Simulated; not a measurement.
# NbRh: the effect of Hubbard term

Crystal: NbRh.

```xyz
4
Lattice="4.5100 0.0000 0.0000 0.0000 2.8130 0.0000 0.0000 0.0000 4.8080" Properties=species:S:1:pos:R:3 pbc="T T T"
Rh    3.3825    1.4065    1.5770
Rh    1.1275    1.4065    3.2310
Nb    3.3825    0.0000    3.9329
Nb    1.1275    0.0000    0.8751
```

Alike in all runs:

```yaml
Program: an electronic-structure code
Task: single point
Functional: r2SCAN
Potentials_or_basis: built-in PAW
Cutoff: "500 eV (not typed: the program's choice for these potentials)"
k_mesh: 5 × 7 × 5
Occupations: fermi-dirac, width 0.05 eV
Spin: no spin polarisation
Hubbard_projectors: ortho-atomic (the default)
Double_counting: fll (the default)
```

```csv
Hubbard term,pressure (GPa),largest force (eV/Å)
none,6.7,0.73
"Nb d U = 2 eV, Rh d U = 2 eV",7.8,0.79
"Nb d U = 3 eV, Rh d U = 3 eV",8.8,0.82
"Nb d U = 4 eV, Rh d U = 4 eV",10.9,0.97
"Nb d U = 5 eV, Rh d U = 5 eV",12.9,1.03
"Nb d U = 6 eV, Rh d U = 6 eV",17.3,0.85
"Nb d U = 8 eV, Rh d U = 8 eV",?,?
```

Q: What does the run with Hubbard term Nb d U = 8 eV, Rh d U = 8 eV give?

A: Pressure 33.7 GPa; largest force 0.86 eV/Å.

Worked out: A parabola through the other rows of the pressure, of slope 5.1 GPa per eV there, extrapolates to 25.8 GPa, against the run's 33.7. The largest force follows no smooth curve through the other rows.

Caveats: the PAW data sets come from PBE, with cores solved anew for the run's functional, which leaves a small shift of forces and pressure; U without spin polarisation on a metal has little footing (some runs); the U is typed as a test and isn't derived for this compound (some runs); forces of over 1 eV/Å show positions far from the minimum, so gaps and moduli don't describe the material at rest (some runs); the pressure on the cell as given is tens of GPa (some runs).

Wall time of the runs with 4 atoms in the input: r2SCAN single point, 5.3 s; r2SCAN+U single point (6 runs), 7.4 to 13 s each. They ran on 2 threads of Arm Neoverse V2. Launch command: `dft run input.yaml --threads 2 --pin off --max-ram 5632MiB --backend cpu --events-out ev --progress --plain --runs-dir out`. The times give a sense of scale, and aren't a controlled comparison. The hosts were shared, so the times are rough. The program was a development build.
